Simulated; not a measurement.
**Nb2CS: bonding charge in real space**

For Nb2CS at its listed geometry, this session asks how the density differs from that of free atoms, which states sit where, how the density follows a moved atom and how compression changes the bonding charge.

Method: DFT PBE, scalar-relativistic, plane waves, PAW.

**1. Starting point**

The structure is hexagonal, space group P6_3/mmc (No. 194). The conventional cell has a = 3.344 Å, b = 3.344 Å, c = 11.581 Å, α = 90.00°, β = 90.00°, γ = 120.00°. Nb (site symmetry 3m) has 3 C at 2.22 Å and 3 S at 2.64 Å as nearest neighbours. C (site symmetry -3m) has 6 Nb at 2.22 Å as nearest neighbours. S (site symmetry -6m2) has 6 Nb at 2.64 Å as nearest neighbours.

As a file:

```xyz
8
Lattice="3.3436 0.0000 0.0000 -1.6718 2.8956 0.0000 0.0000 0.0000 11.5809" Properties=species:S:1:pos:R:3 pbc="T T T"
Nb    1.6718    0.9652   10.4847
Nb    0.0000    1.9304    4.6943
Nb    0.0000    1.9304    1.0962
Nb    1.6718    0.9652    6.8867
C     0.0000    0.0000    0.0000
C     0.0000    0.0000    5.7905
S     0.0000    1.9304    8.6857
S     1.6718    0.9652    2.8952
```

The structure comes from the Materials Project (structure only).

**2. Self-consistent density**

File input.yaml:

```yaml
crystal:
  lattice:
    - [3.3435980831, 0.0, 0.0]
    - [-1.6717990416, 2.89564088, 0.0]
    - [0.0, 0.0, 11.580941]
  atoms:
    - { symbol: Nb, position: [0.66666667, 0.33333333, 0.905344] }
    - { symbol: Nb, position: [0.33333333, 0.66666667, 0.405344] }
    - { symbol: Nb, position: [0.33333333, 0.66666667, 0.094656] }
    - { symbol: Nb, position: [0.66666667, 0.33333333, 0.594656] }
    - { symbol: C, position: [0.0, 0.0, 0.0] }
    - { symbol: C, position: [0.0, 0.0, 0.5] }
    - { symbol: S, position: [0.33333333, 0.66666667, 0.75] }
    - { symbol: S, position: [0.66666667, 0.33333333, 0.25] }
basis:
  ecutwfc: 420
  fft_grid_basis: typed
kpoints:
  mp_grid: { grid: [9, 9, 4] }
hamiltonian:
  xc: pbe
  pseudopotentials: { kind: paw }
scf:
  occupations: { method: gaussian, width: 0.05 }
output:
  forces: true
  stress: true
  eigenvalues: true
  bader: true
  write_density: true
  volumetric_format: npy
  elf: true
```

Run with:

```console
dft run input.yaml --threads 2 --pin off --max-ram 4096MiB --backend cpu --events-out ev --progress --plain --runs-dir out
```

Log (excerpt; [...] marks lines left out):

```text
Warning: RAYON_NUM_THREADS=2 ignored (pool sized by the plan → 2); use --threads N
[...]
Pseudopotentials: kind: paw
Pseudopotential: Nb, paw, valence charge 13, recommended cutoff 420 eV (normal), Nb.paw
Pseudopotential: C, paw, valence charge 4, recommended cutoff 420 eV (normal), C.paw
Pseudopotential: S, paw, valence charge 6, recommended cutoff 420 eV (normal), S.paw
Functional definition: PBE
[...]
Crystal: 8 atoms, lattice volume = 112.125 Å³
Basis set: ecut = 420 eV, 2223 PW (Γ), exchange–correlation on 48×48×160 points (8 copies of the dense FFT grid, shifted against one another)
Bands: 44, of which v1, the nominal top of the filled ones, is band 36 counted from 1 (35 counted from 0)
Symmetry: 24 space group operations
Space group: P63/mmc (ITA 194), of the structure as read, at distance tolerance 4.8e-5 Å
k-points: 36 of 324
[...]
SCF iter   1: F=—  HF=-20521.752997 eV  |F-HF|=—  |Δ(HF+E_count)|=         —  Δρ=4.75e-3  dr2=1.80e-2  ethr=1.77e-3  ⟨swp⟩=6.1  Hψ=6370  notcnv=0
[...]
SCF iter   6: F=-20521.751128 eV  HF=-20521.751128 eV  |F-HF|=2.95e-9  |Δ(HF+E_count)|=   1.35e-7  Δρ=7.43e-6  dr2=7.49e-8  ethr=1.39e-10  ⟨swp⟩=7.1  Hψ=7082  notcnv=0
[...]
SCF converged after 6 iterations
Free energy (F): -20521.751128 eV
[...]
E sigma→0 (E₀):  -20521.748030 eV
Entropy (-TS):   -0.006196 eV (-0.774 meV/atom)
Fermi energy:    16.717605 eV
[...]
--- Forces (eV/Å), atoms counted from 1 ---
  atom   1  Nb    -0.00000000     0.00000000     0.06633779
  atom   2  Nb     0.00000000    -0.00000000     0.06633779
  atom   3  Nb     0.00000000    -0.00000000    -0.06633779
  atom   4  Nb    -0.00000000     0.00000000    -0.06633779
  atom   5  C     -0.00000000     0.00000000     0.00000000
  atom   6  C      0.00000000    -0.00000000     0.00000000
  atom   7  S      0.00000000    -0.00000000     0.00000000
  atom   8  S     -0.00000000     0.00000000     0.00000000
[...]
--- Stress (GPa, compression-positive) ---
       -3.489064       0.000000       0.000000
       -0.000000      -3.489064       0.000000
        0.000000       0.000000      -1.473537
  P = ⅓ Tr σ = -2.8172 GPa (-28.172 kbar)
--- Band table (eV; the first three rows and the last of 36) ---
[...]
--- Bader charges: 8 sites ---
  site symbol  charge [e]  shift [e]
     0     Nb      1.4879     0.0012
     1     Nb      1.4879     0.0012
     2     Nb      1.4879     0.0012
     3     Nb      1.4878     0.0012
     4      C     -1.7956     0.0017
     5      C     -1.7956     0.0017
     6      S     -1.1801     0.0008
     7      S     -1.1801     0.0008
  estimated error of the sums over rays = 5.2e-4 e
```

Run time: 67 s. Hardware: 2 threads of Arm Neoverse N1, shared host; peak memory 0.46 GiB.

**3. Density, ELF and deformation density**

Density in a lattice plane of the grid's cell (edges 3.34 and 11.58 Å, at 0.333 of the third edge), which holds Nb and S.

Values in e/Å³, 12 rows by 6 columns:
```
0.39 0.23 0.39 3.69 4.64 3.68
0.24 0.23 0.24 0.62 1.42 0.62
0.37 0.53 0.37 0.18 0.13 0.18
0.24 0.23 0.24 0.62 1.42 0.62
0.39 0.23 0.39 3.69 4.64 3.68
0.41 0.53 0.41 0.33 0.40 0.33
0.39 0.71 0.39 0.18 0.14 0.18
0.24 0.21 0.24 0.44 0.61 0.44
0.37 0.13 0.38 1.14 0.05 1.14
0.24 0.21 0.24 0.44 0.61 0.44
0.39 0.71 0.39 0.18 0.14 0.18
0.41 0.53 0.41 0.33 0.40 0.33
```
Columns run along the first of these edges and rows up along the second, over one cell in 6 and 12 even steps from the bottom left corner. Atoms in the plane (fractional): Nb at (0.67, 0.91), Nb at (0.67, 0.59), S at (0.67, 0.25).

ELF in the same plane.

Values, 12 rows by 6 columns:
```
0.17 0.36 0.17 0.77 0.19 0.77
0.22 0.44 0.22 0.31 0.58 0.31
0.71 0.77 0.71 0.29 0.14 0.29
0.22 0.44 0.22 0.31 0.58 0.31
0.17 0.36 0.17 0.77 0.19 0.77
0.51 0.61 0.50 0.19 0.18 0.19
0.17 0.28 0.17 0.18 0.21 0.18
0.22 0.12 0.22 0.68 0.76 0.68
0.71 0.12 0.71 0.73 0.00 0.73
0.22 0.12 0.22 0.68 0.76 0.68
0.17 0.28 0.17 0.18 0.21 0.18
0.51 0.61 0.50 0.19 0.18 0.19
```
Columns run along the first of these edges and rows up along the second, over one cell in 6 and 12 even steps from the bottom left corner. Atoms in the plane (fractional): Nb at (0.67, 0.91), Nb at (0.67, 0.59), S at (0.67, 0.25).

Both are smooth fields of the valence electrons: close to the nuclei they are not physical.

Maxima of ELF outside the ion cores: 0.87 in the shell around S, 0.8 Å from S; 0.78 in the shell around C, 0.7 Å from C.

The reference for the deformation density is the superposition of neutral spherical atoms (taken from a run stopped after its first cycle, not shown).

Deformation density: the crystal less neutral atoms. These are valence pseudo-densities (PAW): inside the atomic spheres they are not the true ones.

Deformation density in a lattice plane of the grid's cell (edges 3.34 and 11.58 Å, at 0.333 of the third edge), which holds Nb and S.

Ten even steps from '0' (-152.85 × 10⁻³ e/Å³) to '9' (98.81 × 10⁻³ e/Å³):
```
787030
464414
565232
767545
656666
767545
565232
464414
787030
999636
767767
434565
545777
757757
656535
757757
545777
434565
767767
999636
```
Columns run along the first of these edges and rows up along the second, over one cell in 6 and 20 even steps from the bottom left corner. Atoms in the plane (fractional): Nb at (0.67, 0.91), Nb at (0.67, 0.59), S at (0.67, 0.25).

- C–Nb (2.22 Å): Δρ is +0.02 e/Å³ at the midpoint, so little bond charge builds up halfway.
- Nb–S (2.64 Å): Δρ is +0.03 e/Å³ at the midpoint: little charge gathers at the midpoint.
- Nb–Nb (2.92 Å): Δρ is +0.05 e/Å³ at the midpoint.
- Outside the cores the largest gain is 0.12 e/Å³, at the edge of the C core regions, and the largest loss 0.1 e/Å³, at the edge of the Nb core regions.
- The rearranged charge, half the integral of |Δρ|, is about 0.28 e an atom.
- Bader charges: Nb +1.49, C −1.80 and S −1.18 e.

**4. Energy-resolved densities and projections**

The windows are set from the levels of the base run, in eV from its Fermi level.

Changes to input.yaml since step 2:

```diff
@@ -24,9 +24,27 @@
   occupations: { method: gaussian, width: 0.05 }
+  n_extra_bands: 8
 output:
   forces: true
-  stress: true
+  stress: false
   eigenvalues: true
-  bader: true
-  write_density: true
+  bader: false
+  write_density: false
   volumetric_format: npy
-  elf: true
+  band_densities:
+    - { e_range: [-0.25, 0.25] }
+    - { e_range: [-1.2, 0.0] }
+    - { e_range: [-7.82, -5.2] }
+    - { e_range: [-5.2, -2.6] }
+    - { e_range: [-12.19, -11.2] }
+    - { e_range: [-15.54, -14.02] }
+  dos:
+    e_range: [-30, 8]
+    de: 0.02
+    method: { smearing: { sigma: 0.03, scheme: gaussian } }
+    projected: { site_lists: { C: [C], Nb: [Nb], S: [S] } }
+checkpoint:
+  read: start.run
+  write: ck
+  compress: false
+  write_wavefunctions: false
+  write_every: 100000
```

Run with:

```console
dft run input.yaml --threads 2 --pin off --max-ram 4096MiB --backend cpu --events-out ev --progress --plain --runs-dir out
```

Log (excerpt; [...] marks lines left out):

```text
Warning: RAYON_NUM_THREADS=2 ignored (pool sized by the plan → 2); use --threads N
scf.n_extra_bands = 8 over 36 filled bands (N_el = 72.0): the run solves 44 bands
[...]
[... 5 set-up lines as earlier in the session ...]
[...]
Crystal: 8 atoms, lattice volume = 112.125 Å³
Basis set: ecut = 420 eV, 2223 PW (Γ), exchange–correlation on 48×48×160 points (8 copies of the dense FFT grid, shifted against one another)
Bands: 44, of which v1, the nominal top of the filled ones, is band 36 counted from 1 (35 counted from 0)
[... 2 set-up lines as earlier in the session ...]
[...]
  atom   3  Nb     0.00000000    -0.00000000    -0.06630727
  atom   4  Nb    -0.00000000     0.00000000    -0.06630727
  atom   5  C      0.00000000     0.00000000     0.00000000
  atom   6  C     -0.00000000     0.00000000    -0.00000000
  atom   7  S      0.00000000    -0.00000000     0.00000000
  atom   8  S     -0.00000000     0.00000000     0.00000000
[...]
--- Band table (eV; the first three rows and the last of 36) ---
[...]
--- Band densities, each state counted as filled ---
  window                                       electrons  max residual (eV)  cut levels
  e_range: [-0.25, 0.25]                        1.586420             6.9e-5           0
  e_range: [-1.2, 0]                            3.524691             3.5e-6           0
  e_range: [-7.82, -5.2]                        9.339506             2.3e-6           0
  e_range: [-5.2, -2.6]                        15.771605             2.3e-6           0
  e_range: [-12.19, -11.2]                      4.000000             2.3e-6           0
  e_range: [-15.54, -14.02]                     4.000000             1.9e-6           0
```

Run time: 9.6 s. Hardware: 2 threads of Arm Neoverse N1, shared host; peak memory 0.45 GiB.

| window (eV from the Fermi level) | what it holds | electrons a cell | main Löwdin character |
| --- | --- | --- | --- |
| −15.5 to −14.0 eV | a separate group of bands (semicore or deep states) | 4.00 | S 3s (75 %), Nb 4d (10 %) and Nb 5s (10 %) |
| −12.2 to −11.2 eV | a separate group of bands | 4.00 | C 2s (55 %), Nb 4d (25 %) and Nb 5s (10 %) |
| −7.8 to −5.2 eV | the lower third of the occupied valence band | 9.34 | S 3p (45 %), Nb 4d (30 %) and C 2p (15 %) |
| −5.2 to −2.6 eV | the middle third of the occupied valence band | 15.77 | Nb 4d (40 %), C 2p (30 %) and S 3p (25 %) |
| −1.2 to 0.0 eV | the filled states just under the Fermi level | 3.52 | Nb 4d (85 %) and S 3p (10 %) |
| −0.25 to +0.25 eV | the states at the Fermi level | 1.59 | Nb 4d (85 %) and S 3p (10 %) |

Density of the states at the Fermi level, scaled to one electron a cell, in a lattice plane of the grid's cell (edges 3.34 and 11.58 Å, at 0.333 of the third edge), which holds Nb and S.

Values in 10⁻³ per Å³, 12 rows by 6 columns:
```
11.07  3.70 11.11 37.37 37.02 37.35
 4.61  3.51  4.62 14.46 45.56 14.42
 2.74  5.19  2.74  1.75  2.89  1.75
 4.61  3.51  4.62 14.46 45.56 14.42
11.07  3.70 11.11 37.37 37.02 37.35
 5.13  4.72  5.13 10.88 20.76 10.85
11.07 18.82 11.06  4.14  2.54  4.14
 4.61  5.67  4.61  3.83  2.65  3.83
 2.74  0.55  2.75 11.02 -0.34 11.01
 4.61  5.67  4.61  3.83  2.65  3.83
11.07 18.82 11.06  4.14  2.54  4.14
 5.13  4.72  5.13 10.88 20.76 10.85
```
Columns run along the first of these edges and rows up along the second, over one cell in 6 and 12 even steps from the bottom left corner. Atoms in the plane (fractional): Nb at (0.67, 0.91), Nb at (0.67, 0.59), S at (0.67, 0.25).

Projected on a minimal set of atomic orbitals (Löwdin), they are Nb 4d (85 %) and S 3p (10 %). In space (atomic cells sized by Bader volumes) the density divides as Nb about 70 %, S about 15 % and C about 15 %. 

**5. Moving Nb3 by 0.15 Å**

The shift is (0.000, 0.000, 0.150) Å; all periodic copies of the atom move with it.

Changes to input.yaml since step 2:

```diff
@@ -8,3 +8,3 @@
     - { symbol: Nb, position: [0.33333333, 0.66666667, 0.405344] }
-    - { symbol: Nb, position: [0.33333333, 0.66666667, 0.094656] }
+    - { symbol: Nb, position: [0.33333333, 0.66666667, 0.1076083154] }
     - { symbol: Nb, position: [0.66666667, 0.33333333, 0.594656] }
@@ -31,2 +31 @@
   volumetric_format: npy
-  elf: true
```

Run with:

```console
dft run input.yaml --threads 2 --pin off --max-ram 4096MiB --backend cpu --events-out ev --progress --plain --runs-dir out
```

Log (excerpt; [...] marks lines left out):

```text
Warning: RAYON_NUM_THREADS=2 ignored (pool sized by the plan → 2); use --threads N
[...]
[... 5 set-up lines as earlier in the session ...]
[...]
Crystal: 8 atoms, lattice volume = 112.125 Å³
Basis set: ecut = 420 eV, 2223 PW (Γ), exchange–correlation on 48×48×160 points (8 copies of the dense FFT grid, shifted against one another)
Bands: 44, of which v1, the nominal top of the filled ones, is band 36 counted from 1 (35 counted from 0)
Symmetry: 6 space group operations
Space group: P3m1 (ITA 156), of the structure as read, at distance tolerance 4.8e-5 Å
k-points: 43 of 324 (time reversal used)
[...]
  atom   2  Nb     0.00000000    -0.00000000     0.17023422
  atom   3  Nb    -0.00000000    -0.00000000    -2.08201669
  atom   4  Nb    -0.00000000     0.00000000    -0.00672438
  atom   5  C      0.00000000    -0.00000000     0.18252579
  atom   6  C      0.00000000     0.00000000     0.00639687
  atom   7  S      0.00000000    -0.00000000    -0.13483170
  atom   8  S     -0.00000000     0.00000000     0.52329657
[...]
--- Stress (GPa, compression-positive) ---
       -5.068211       0.000000      -0.000000
       -0.000000      -5.068211      -0.000000
       -0.000000      -0.000000      -2.720410
  P = ⅓ Tr σ = -4.2856 GPa (-42.856 kbar)
--- Band table (eV; the first three rows and the last of 43) ---
[...]
--- Bader charges: 8 sites ---
  site symbol  charge [e]  shift [e]
     0     Nb      1.5286     0.0012
     1     Nb      1.4605     0.0012
     2     Nb      1.4914     0.0016
     3     Nb      1.4877     0.0012
     4      C     -1.7801     0.0018
     5      C     -1.7903     0.0017
     6      S     -1.1858     0.0008
     7      S     -1.2120     0.0010
  estimated error of the sums over rays = 7.5e-4 e
```

Wall time 63 s (2 threads of Arm Neoverse N1, shared host); peak memory 0.43 GiB.

Change of the density less the rigid motion of the neutral atom's own density.

About 0.22 e is rearranged in the cell. The largest gain outside the cores, 0.06 e/Å³, lies at the edge of the Nb core regions, and the largest loss, 0.02 e/Å³, at the edge of the Nb core regions.

The force on it changes by 2.02 eV/Å along the move, against it: a stiffness of about 13 eV/Å² for this sublattice shift.

**6. The cell at 85 % of its volume**

Fractional coordinates and the k mesh are kept.

Changes to input.yaml since step 2:

```diff
@@ -2,5 +2,5 @@
   lattice:
-    - [3.3435980831, 0.0, 0.0]
-    - [-1.6717990416, 2.89564088, 0.0]
-    - [0.0, 0.0, 11.580941]
+    - [3.167284262, 0.0, 0.0]
+    - [-1.5836421311, 2.7429486319, 0.0]
+    - [0.0, 0.0, 10.970257566]
   atoms:
```

Run with:

```console
dft run input.yaml --threads 2 --pin off --max-ram 4096MiB --backend cpu --events-out ev --progress --plain --runs-dir out
```

Log (excerpt; [...] marks lines left out):

```text
Warning: RAYON_NUM_THREADS=2 ignored (pool sized by the plan → 2); use --threads N
[...]
[... 5 set-up lines as earlier in the session ...]
[...]
Crystal: 8 atoms, lattice volume = 95.306 Å³
Basis set: ecut = 420 eV, 1825 PW (Γ), exchange–correlation on 48×48×150 points (8 copies of the dense FFT grid, shifted against one another)
Bands: 44, of which v1, the nominal top of the filled ones, is band 36 counted from 1 (35 counted from 0)
[... 1 set-up line as earlier in the session ...]
Space group: P63/mmc (ITA 194), of the structure as read, at distance tolerance 4.6e-5 Å
k-points: 36 of 324
[...]
  atom   2  Nb     0.00000000    -0.00000000    -1.98809031
  atom   3  Nb     0.00000000    -0.00000000     1.98809031
  atom   4  Nb    -0.00000000     0.00000000     1.98809031
  atom   5  C     -0.00000000    -0.00000000     0.00000000
  atom   6  C      0.00000000    -0.00000000     0.00000000
  atom   7  S      0.00000000    -0.00000000     0.00000000
  atom   8  S     -0.00000000     0.00000000     0.00000000
[...]
--- Stress (GPa, compression-positive) ---
       43.548465      -0.000000       0.000000
       -0.000000      43.548465       0.000000
        0.000000       0.000000      48.567486
  P = ⅓ Tr σ = 45.2215 GPa (452.215 kbar)
--- Band table (eV; the first three rows and the last of 36) ---
[...]
--- Bader charges: 8 sites ---
  site symbol  charge [e]  shift [e]
     0     Nb      1.4621     0.0011
     1     Nb      1.4621     0.0011
     2     Nb      1.4621     0.0011
     3     Nb      1.4621     0.0011
     4      C     -1.7664     0.0010
     5      C     -1.7664     0.0010
     6      S     -1.1578     0.0013
     7      S     -1.1577     0.0013
  estimated error of the sums over rays = 7.9e-4 e
```

Wall time 56 s (2 threads of Arm Neoverse N1, shared host); peak memory 0.44 GiB.

Deformation density at this volume.

Deformation density in a lattice plane of the grid's cell (edges 3.17 and 10.97 Å, at 0.333 of the third edge), which holds Nb and S.

Values in 10⁻³ e/Å³, 12 rows by 6 columns:
```
 -43.72   34.59  -44.08  -77.60   13.81  -78.04
  -0.28   20.90   -0.38  -74.04 -112.60  -73.93
  18.35  -21.18   18.40   14.72   -5.12   14.74
  -0.28   20.90   -0.38  -74.04 -112.60  -73.93
 -43.72   34.59  -44.08  -77.60   13.81  -78.04
  98.77  115.61   98.64    0.26  -72.76    0.52
 -43.72  -85.54  -43.69   -5.26    2.83   -5.26
  -0.28  -41.78   -0.17   48.57   37.47   48.55
  18.35   -7.93   18.39   -7.68  -78.85   -7.53
  -0.28  -41.78   -0.17   48.57   37.47   48.55
 -43.72  -85.54  -43.69   -5.26    2.83   -5.26
  98.77  115.61   98.64    0.26  -72.76    0.52
```
Columns run along the first of these edges and rows up along the second, over one cell in 6 and 12 even steps from the bottom left corner. Atoms in the plane (fractional): Nb at (0.67, 0.91), Nb at (0.67, 0.59), S at (0.67, 0.25).

**What does the deformation density say about the bonding?**

C–Nb (2.10 Å): Δρ is +0.007 e/Å³ at the midpoint, with little build-up between the atoms.
Nb–S (2.50 Å): Δρ is +0.03 e/Å³ at the midpoint, with little build-up between the atoms.
Nb–Nb (2.77 Å): Δρ is +0.04 e/Å³ at the midpoint.
Outside the cores the largest gain is 0.16 e/Å³, at the edge of the C core regions, and the largest loss 0.09 e/Å³, at the edge of the Nb core regions.
The rearranged charge, half the integral of |Δρ|, is about 0.28 e an atom.
Bader charges: Nb +1.46, C −1.77 and S −1.16 e.

**7. Outcome**

| quantity | value |
| --- | --- |
| gap on the mesh | none (metal) |
| pressure | -2.8 GPa |
| Bader charges | Nb +1.49, C -1.80, S -1.18 e |
| the states at the Fermi level | Nb 4d (85 %) and S 3p (10 %) |
| stiffness against the shift of Nb3 | 13.4 eV/Å² |
| at 85 % volume | 45.2 GPa, gap none (metal), Bader Nb +1.46, C -1.77, S -1.16 e |

C–Nb goes from 2.22 to 2.10 Å with the volume, and the deformation density at its midpoint from +0.02 to +0.007 e/Å³.
